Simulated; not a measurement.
ScF3 (started from an entry of an open crystallographic database) (r2SCAN geometry), in the program:

```
Sc F
1.0
     2.84936    1.64508    2.32674
    -2.84936    1.64508    2.32674
     0.00000   -3.29016    2.32674
Sc F
1 3
Direct
  0.00000 0.00000 0.00000
  0.50000 0.00000 0.00000
  0.00000 0.50000 0.00000
  0.00000 0.00000 0.50000
```

G0W0@r2SCAN with 358 empty bands, a screening cutoff of 180 eV and a 4×4×4 mesh (PAW, contour deformation) gives 11.242 eV over the mesh points, from an r2SCAN gap of 6.983 eV; it sums over 374 bands with 365 plane waves in the screening and a wave cutoff of 500 eV. G0W0 here is at a finite number of bands, screening cutoff and k mesh, not at the basis limit. The values are computed, spin-unpolarised, and not measurements.

**Question.** Estimate the gap with starting point PBE0.

**Answer.** 12.414 eV (+1.172 eV), from a Kohn-Sham gap of 9.592 eV.

**Question.** Estimate the gap with starting point HSE06.

**Answer.** 12.097 eV (+0.855 eV), from a Kohn-Sham gap of 8.798 eV.

**Question.** Estimate the gap with potentials of the kind norm-conserving.

**Answer.** 11.259 eV (+0.017 eV), from a Kohn-Sham gap of 7.001 eV.

**Question.** Estimate the gap with starting point PBE.

**Answer.** 10.882 eV (-0.360 eV), from a Kohn-Sham gap of 6.274 eV.

Timing: 5 timed runs behind this (inputs of 4 atoms) needed 6.3 to 43 s of wall time each (median 19 s), on one NVIDIA H100 GPU, with 2 threads of AMD EPYC 7R13 (Zen 3). The hosts were shared, and the program was a development build.
